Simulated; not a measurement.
Relaxing MnV

All numbers below come from DFT PBE, scalar-relativistic, plane waves, PAW.

The start is a database structure of MnV, space group Pm-3m (No. 221).

The final relaxation ran on this input, with the default PAW datasets:

```yaml
crystal:
  lattice:
    - [2.8727171103, 0.0, 0.0]
    - [0.0, 2.8727171103, 0.0]
    - [0.0, 0.0, 2.8727171103]
  atoms:
    - { symbol: Mn, position: [0.0, 0.0, 0.0] }
    - { symbol: V, position: [0.5, 0.5, 0.5] }
basis:
  ecutwfc: 420
kpoints:
  mp_grid: { grid: [20, 20, 20] }
hamiltonian:
  xc: pbe
scf:
  occupations: { method: gaussian, width: 0.1 }
output:
  forces: true
  stress: true
  eigenvalues: true
relax:
  adjacent_minimum: "off"
  f_tol: 0.01
  max_steps: 80
  cell: { stress_tol: 0.05 }
```

Launched as:

```bash
dft run input.yaml --threads 1 --pin off --max-ram 2560MiB --backend cpu --events-out ev --progress --plain --runs-dir out
```

Time: 11 s on 1 thread of Intel(R) Xeon(R) 6975P-C (Granite Rapids) (shared host), peak memory 0.46 GiB.

End of the output:

```
SCF converged after 7 iterations
Free energy (F): -6811.831840 eV
Harris-Foulkes:  -6811.831840 eV  (|F-HF|=0.00e0)
Internal energy: -6811.829317 eV  (E = F + TS)
E sigma→0 (E₀):  -6811.830579 eV
Entropy (-TS):   -0.002523 eV (-1.262 meV/atom)
Fermi energy:    18.951410 eV
--- Per-component energies (eV) ---
  E_band       = -300.102430
  E_kinetic    = 645.889043
  E_local      = -2478.501451  (includes V_loc(G=0)·N_el)
  E_nonlocal   = 189.296264
  E_hartree    = 1073.994318
  E_xc         = -246.939777
  E_vxc        = -314.705530  (∫ρ·V_xc dr)
  E_paw        = -2408.654569  (= ΣΔE_a)
  E_vpaw       = -490.069645  (= ΣTr[D̂ρ^β])
  E_aug_tail   = 0.000253  (compensation charges beyond the density's cutoff)
  E_ewald      = -3586.913398
  E_smearing   = -0.002523  (= −TS)
  E_closure    =  0.000000  (closes the sum)
  Σ components = -6811.831840   (vs F -6811.831840, Δ=0.00e0)
--- Forces (eV/Å), atoms counted from 1 ---
  atom   1  Mn     0.00000000     0.00000000     0.00000000
  atom   2  V      0.00000000     0.00000000     0.00000000
  max |Σ_I F_I| component: 5.06e-30 eV/Å
--- Stress (GPa, compression-positive) ---
       -0.044898       0.000000       0.000000
        0.000000      -0.044898       0.000000
        0.000000       0.000000      -0.044898
  P = ⅓ Tr σ = -0.0449 GPa (-0.449 kbar)
--- Relaxed structure (2 steps of the walk, 2 accepted, 1 SCFs on fresh bases) ---
  F+E_penalty+E_count = -6811.83184029 eV   max|allowed force component| = 2.761e-30 eV/Å   (the final SCF, on the basis selected at the relaxed cell)
  cell:  # Å, volume = 23.6812 Å³
    - [2.871669, 0.000000, 0.000000]
    - [0.000000, 2.871669, 0.000000]
    - [0.000000, 0.000000, 2.871669]
  atoms:
    - { symbol: Mn, position: [0.000000, 0.000000, 0.000000] }
    - { symbol: V, position: [0.5, 0.5, 0.5] }
```

Absolute energies hang on the potentials; compare differences alone.

The result has space group Pm-3m (No. 221). Around Mn lie 8 V at 2.49 Å and 6 Mn at 2.87 Å; around V lie 8 Mn at 2.49 Å and 6 V at 2.87 Å.

Against the elements it lies at -0.28 eV/atom. Energies over the elements count from the elements' standard structures at the same level, with no empirical corrections.

The k mesh leaves about 4 meV/atom of noise in metals.

Symmetry constrained the relaxation, so the result can be a saddle point.